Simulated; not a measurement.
LiTaO$_{3}$: H interstitial

Computed with DFT PBE, scalar-relativistic, plane waves, PAW. Run with 420 eV cutoff, 2×2×2 k-mesh, shifted by half a step, Gaussian smearing of 0.01 eV, collinear spin in charge 0 alone.

Host crystal, relaxed:

```
CELL_PARAMETERS angstrom
2.59569 1.49862 4.64047
-2.59569 1.49862 4.64047
0.00000 -2.99725 4.64047
ATOMIC_POSITIONS crystal
Li 0.71808 0.71808 0.71808
Li 0.21808 0.21808 0.21808
Ta 0.00019 0.00019 0.00019
Ta 0.50019 0.50019 0.50019
O 0.77382 0.38164 0.13807
O 0.88164 0.27382 0.63807
O 0.63807 0.88164 0.27382
O 0.27382 0.63807 0.88164
O 0.38164 0.13807 0.77382
O 0.13807 0.77382 0.38164
```

Supercell of 40 atoms, rows in host cell vectors: -1 1 1; 1 -1 1; 1 1 -1. Atoms relax at the host's cell, keeping the symmetry that the supercell leaves at the site. The cell is small, so energies carry finite-size errors of tenths of an eV. The host's Kohn–Sham gap is 3.80 eV.

Spin-orbit coupling is left out, which matters for the bands and energies of heavy elements.

Defect: H interstitial at (0.333, 0.375, 0.375) of the host cell, charge +1.

Give the relaxed supercell.

```
CELL_PARAMETERS angstrom
-5.19138 -2.99725 4.64047
5.19138 -2.99725 4.64047
0.00000 5.99449 4.64047
ATOMIC_POSITIONS crystal
Li 0.73494 0.73295 0.72911
Li 0.21905 0.22321 0.72047
Li 0.21347 0.71924 0.21972
Li 0.74818 0.22402 0.20229
Li 0.20380 0.21675 0.21729
Li 0.71965 0.71773 0.22121
Li 0.72886 0.22020 0.73874
Li 0.20134 0.71833 0.72424
Ta 0.00221 0.99788 0.00181
Ta 0.49923 0.50518 0.99793
Ta 0.49799 0.99822 0.50651
Ta 0.99444 0.50071 0.50211
Ta 0.49054 0.52087 0.50615
Ta 0.00042 0.00324 0.50065
Ta 0.00014 0.50075 0.00133
Ta 0.50030 0.00263 0.00456
O 0.25441 0.45683 0.57619
O 0.75254 0.96365 0.57541
O 0.75637 0.45955 0.07393
O 0.25796 0.95753 0.07560
O 0.44134 0.76123 0.58611
O 0.94765 0.26142 0.57892
O 0.95368 0.75989 0.07909
O 0.45380 0.26305 0.09231
O 0.56859 0.44546 0.75848
O 0.06989 0.95476 0.76015
O 0.06999 0.45563 0.26110
O 0.56625 0.94835 0.26498
O 0.75121 0.57854 0.46133
O 0.25602 0.07850 0.46135
O 0.25749 0.57804 0.95700
O 0.75714 0.07874 0.96582
O 0.45229 0.58086 0.26186
O 0.95902 0.07972 0.25965
O 0.95482 0.58019 0.76051
O 0.45853 0.08419 0.76074
O 0.55908 0.26494 0.41822
O 0.06886 0.76139 0.45638
O 0.07376 0.26042 0.95558
O 0.57368 0.76146 0.95308
H 0.50047 0.27232 0.30063
```
Around the defect: 1 O at 1.02 Å. The run ended with a moment of 0.00 μB (no spin polarisation).

Wall times, where recorded: PBE single point (40 atoms), 4.3 s on 4 threads of Intel Xeon Platinum 8488C (Sapphire Rapids); PBE relaxation (3 runs, 41 atoms), 2.3 to 4.6 min each on 4 threads of Intel Xeon Platinum 8259CL (Skylake/Cascade Lake). Launch command: `dft run input.yaml --threads 4 --pin off --max-ram 10240MiB --backend cpu --events-out ev --progress --plain --runs-dir out`. This isn't a like-for-like benchmark. The machines were shared, so the times are rough. The program was a development build.
